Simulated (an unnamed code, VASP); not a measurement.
# MgSi: VASP beside the unnamed code

POSCAR

```
MgSi
1.0
    2.9083940000      0.0000000000      0.0000000000
    0.0000000000      2.9083940000      0.0000000000
    0.0000000000      0.0000000000      4.1034270000
Mg Si
1 1
Direct
   -0.0343832369      0.0000000000      0.0000000000
    0.5000000000      0.5000000000      0.5000000000
```

INCAR.step1

```
PREC     = Accurate       # precision mode
ENCUT    = 520            # plane-wave cutoff, eV
ISMEAR   = -1             # smearing method
SIGMA    = 0.1            # smearing width, eV
LREAL    = False          # projectors in reciprocal space
LASPH    = True           # aspherical terms in the spheres
NELM     = 80             # most SCF steps
NBANDS   = 10             # bands
GGA      = PE             # functional
ALGO     = Normal         # electronic algorithm
EDIFF    = 1E-4           # SCF threshold, eV
LWAVE    = True           # write WAVECAR
LCHARG   = False          # write CHGCAR
```

Contents of INCAR.step2:

```
PREC     = Accurate       # precision mode
ENCUT    = 520            # plane-wave cutoff, eV
EDIFF    = 1E-6           # SCF threshold, eV
ISMEAR   = -1             # smearing method
SIGMA    = 0.1            # smearing width, eV
LREAL    = False          # projectors in reciprocal space
LASPH    = True           # aspherical terms in the spheres
NELM     = 80             # most SCF steps
ALGO     = Normal         # electronic algorithm
ISIF     = 2              # what is computed and relaxed
LWAVE    = False          # write WAVECAR
LCHARG   = False          # write CHGCAR
METAGGA  = R2SCAN         # meta-GGA
LMIXTAU  = True         
NBANDS   = 10             # bands
ISTART   = 1
```

Contents of KPOINTS:

```
regular mesh
0
Gamma
  9 9 7
```

Input for the unnamed code:

```yaml
crystal:
  lattice:
    - [2.908394, 0.0, 0.0]
    - [0.0, 2.908394, 0.0]
    - [0.0, 0.0, 4.103427]
  atoms:
    - { symbol: Mg, position: [-0.03438323693419805, 0.0, 0.0] }
    - { symbol: Si, position: [0.5, 0.5, 0.5] }
kpoints:
  mp_grid:
    grid: [9, 9, 7]
hamiltonian:
  xc: r2scan
scf:
  occupations:
    method: fermi_dirac
    width: 0.1
output:
  forces: true
```

The cell comes from a database or a generator and needn't be the stable form of this composition.

Alike in both runs: task single point; functional r2SCAN; k mesh 9 × 9 × 7; occupations fermi-dirac, width 0.1 eV; no spin polarisation.

|  | VASP | unnamed code |
| --- | --- | --- |
| version | VASP 6.6.1 | unnamed code |
| potentials or method | VASP PAW PBE potentials, release 64 (Mg, Si) | plane waves, PAW |
| plane-wave cutoff (eV) | 520 | 500 |
| valence electrons in the cell | 6 | 14 |

|  | VASP | unnamed code | unnamed code less VASP |
| --- | --- | --- | --- |
| rms of the force components (eV/Å) | 0.100 | 0.101 | +0.0012 |

Atom by atom the forces differ by 0.001 eV/Å (rms over components). The functional is the same, so the differences come from potentials, cutoffs and numerics. The two sets of potentials don't hold the same shells in valence.

Caveats: the PAW data sets were made with another functional, which shifts forces and pressure a little (VASP).

Run times:

- unnamed code: 8.1 s of wall time on 1 thread of an Arm Neoverse V1.

Each run was timed once on a shared host, so it is rough. A run may also have computed things that aren't shown. The unnamed code was a development build. These times show the scale of the cost.
